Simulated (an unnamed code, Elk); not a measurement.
**Equation of state of SnTe under PBEsol**

```
Te Sn
1.0
     0.00000    3.61115    3.61115
     3.61115    0.00000    3.61115
     3.61115    3.61115    0.00000
Te Sn
1 1
Direct
  0.25000 0.25000 0.25000
  0.00000 0.00000 0.00000
```

Measurements of this composition are mostly on another form, of space group No. 225.

The cell was scaled at fixed shape and fractions and run with Elk, all-electron APW+lo, large basis; PBEsol, k mesh 7 × 7 × 7 on the cell of 2 atoms, fermi-dirac occupations of 0.05 eV, no spin polarisation, no spin-orbit coupling. Energies are those that the program minimises, any entropy of the smearing included.

```csv
V (Å³/atom),energy over the lowest row (meV/atom)
44.2653,0.00
45.2071,1.00
46.1489,?
47.0907,11.75
48.0325,21.16
48.9743,32.75
49.9161,46.40
```

Question: Fit the third-order Birch-Murnaghan form, give V0, B0 and B′, and predict the energy left open.

Answer: With y = (V0/V)^(2/3), E = E0 + (9 V0 B0/16) [(y - 1)³ B′ + (y - 1)² (6 - 4y)]. Least squares through the rows shown give V0 = 44.4577 Å³/atom, E0 = -0.06 meV, B0 = 26.68 GPa (1 eV/Å³ = 160.218 GPa) and B′ = 3.72, with a largest miss of 0.05 meV. At V = 46.1489 the form with these constants gives 4.99 meV; the run gave 5.02 meV an atom. Other set-ups at this level, from all their volumes (Å³/atom, GPa): unnamed code, all-electron LAPW, scalar-relativistic: V0 44.442, B0 26.47.

Wall time of the runs with 2 atoms in the input: PBEsol equation of state in the unnamed code, 72 s on one thread of Intel Xeon Platinum 8375C (Ice Lake). The hosts were shared, so the times are rough. The unnamed code was a development build.
